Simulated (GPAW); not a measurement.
Runs of GPAW 26.7.0 on SiC (Moissanite 3C). The structure is cubic, space group F-43m (No. 216). Conventional cell: a = 4.358 Å, b = 4.358 Å, c = 4.358 Å, α = 90.00°, β = 90.00°, γ = 90.00°. Si (site symmetry -43m) is surrounded by 4 C at 1.89 Å. Around C (site symmetry -43m) lie 4 Si at 1.89 Å. 

```csv
task,level,potentials or basis,cell,k mesh,cutoff (eV),smearing,maxiter,optimizer,fmax,max steps,convergence,gap on the mesh (eV),pressure (GPa),relaxed volume (Å³/atom)
relaxation of cell and atoms,PBEsol+D3(BJ),"PAW data sets generated in the run's folder for this functional, pw",relaxed,10 × 10 × 10,800,fermi-dirac 0.05 eV,150,BFGS,0.02 eV/Å,60,density=1e-05 forces=0.0001,1.23,0.0,(a)
relaxation of cell and atoms,PBEsol,"PAW data sets generated in the run's folder for this functional, pw",relaxed,10 × 10 × 10,800,fermi-dirac 0.05 eV,150,BFGS,0.02 eV/Å,60,density=1e-05 forces=0.0001,(b),0.0,10.39
relaxation of cell and atoms,PBEsol+D3,"PAW data sets generated in the run's folder for this functional, pw",relaxed,10 × 10 × 10,800,fermi-dirac 0.05 eV,150,BFGS,0.02 eV/Å,60,density=1e-05 forces=0.0001,1.23,0.0,10.32
single point,LDA,"the program's PAW data sets (release 1.2.1) made for this functional, pw",as given,8 × 8 × 8,600,fermi-dirac 0.05 eV,120,-,-,-,default,1.31,-3.1,-
relaxation of cell and atoms,PBEsol+D4,"PAW data sets generated in the run's folder for this functional, pw",relaxed,10 × 10 × 10,800,fermi-dirac 0.05 eV,150,BFGS,0.02 eV/Å,60,density=1e-05 forces=0.0001,1.23,0.0,10.28
dielectric tensor,LDA,"the program's PAW data sets (release 1.2.1) made for this functional, pw",as given,8 × 8 × 8,600,fermi-dirac 0.001 eV,150,-,-,-,-,1.31,-,-
```

Alike in all rows: no spin polarisation.

Question: Fill in the values left out.

Answer: (a) 10.22; (b) 1.24.

Caveats: the real-space grid changes only in steps as the cell moves (some runs); the cutoff is short for stress and forces, so pressures can be off by a GPa or more (some runs); the long-wavelength limit can be off by a per cent or two (some runs).

A k mesh can miss the band edges.

Runs at the PBE level aren't shown here.

Timing: 6 timed runs behind this (inputs of 2 atoms) took 5.8 s to 5.2 min of wall time each (median 35 s), on one thread of Arm Neoverse V1. Among them: LDA single point, 5.8 s; PBEsol+D3 cell relaxation, 34 s; PBEsol cell relaxation, 34 s; PBEsol+D3(BJ) cell relaxation, 36 s; PBEsol+D4 cell relaxation, 77 s. Each time covers all that its run computed. The hosts were shared, so the times are rough.
